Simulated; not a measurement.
## Vibrational response of GaP at 30 GPa

Computed with an electronic-structure code, DFT PBE, scalar-relativistic, plane waves, PAW. Plane waves to 420 eV; Γ-centred k mesh 10×10×10; fixed occupations. No spin polarisation. Phonons by linear response, acoustic sum rule imposed.

The cell, relaxed at 30 GPa:
```
CELL_PARAMETERS angstrom
0.00000 2.54700 2.54700
2.54700 0.00000 2.54700
2.54700 2.54700 0.00000
ATOMIC_POSITIONS crystal
Ga 0.00000 0.00000 0.00000
P 0.75000 0.75000 0.75000
```

The real crystal has changed phase below this pressure. The run warned that the force constants aren't converged on this k mesh, so the frequencies and all that is formed from them are rough.

**Question.** Give the high-frequency dielectric tensor ε∞.

**Answer.**
```
9.69 0.00 0.00
0.00 9.69 0.00
0.00 0.00 9.69
```

**Question.** Give the Born effective charges.

**Answer.**
| atom | Z*xx | Z*yy | Z*zz | mean |
| --- | --- | --- | --- | --- |
| Ga (atom 1) | 1.82 | 1.82 | 1.82 | 1.82 |
| P (atom 2) | -1.82 | -1.82 | -1.82 | -1.82 |

**Question.** How large is the static dielectric tensor with the ions free to move, and what share of it is ionic?

**Answer.**
```
10.8  0.0  0.0
 0.0 10.8  0.0
 0.0  0.0 10.8
```
The ions give 10 % of its trace.

Cost: 1 run of about 1.2 core-minutes, on Intel Xeon Processor @ 2.70GHz (shared hosts).